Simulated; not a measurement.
Simulated. Plane-wave DFT: an element X is put into a periodic supercell of the crystal below and the atoms relax. X is one of the candidates, and is told by the neutral defect's formation energy over the elements (uncorrected), its moments where the run had spin, and its relaxed neighbours, eight at most.

```
cell
1.0
     0.0000    2.7212    2.7212
     2.7212    0.0000    2.7212
     2.7212    2.7212    0.0000
Zn S
1 1
Direct
  0.0000 0.0000 0.0000
  0.2500 0.2500 0.2500
```

- host atoms in supercell: 32
- functional: PBE
- wave cutoff: 420 eV
- k mesh: 2, 2, 2
- k shift: 0.5, 0.5, 0.5 mesh steps
- gaussian smearing: 0.02 eV
- start displacement: 0 angstrom
- electrons started on: no chosen atoms
- candidate elements: Li, Al, Ca, Mn, Fe, Sr
- found formation energy: -1.063 eV
- found largest move from host sites: 0.386 angstrom

| supercell vector | supercell times a (host cell vectors) | supercell times b (host cell vectors) | supercell times c (host cell vectors) |
| --- | --- | --- | --- |
| A | -1 | -1 | 3 |
| B | -1 | -1 | -1 |
| C | 3 | -1 | -1 |

| change element | change kind | change place a (host cell vectors) | change place b (host cell vectors) | change place c (host cell vectors) |
| --- | --- | --- | --- | --- |
| X | on Zn | 0 | -1 | 0 |

```
found neighbour element  found neighbour distance (angstrom)
                      S                                2.742
                      S                                2.742
                      S                                2.742
                      S                                2.742
```

Task: Which element is X?

Result: Sr.

Caveats: the atoms kept the symmetry of the start, so a distorted state could lie lower; the supercell is small.

Time and hardware: 4 timed runs behind this (inputs of 2 to 32 atoms) needed 0.63 to 23 s of wall time each, on 8 threads of Arm Neoverse V2. Of these: PBE cell relaxation (2 atoms), 1.2 s; PBE single point (32 atoms), 5.4 s; PBE relaxation (32 atoms), 23 s. Launch command: `dft run input.yaml --threads 8 --pin off --max-ram 16384MiB --backend cpu --events-out ev --progress --plain --runs-dir out`. The times give a sense of scale, and aren't a controlled comparison. The machines were shared, and the program was a development build.
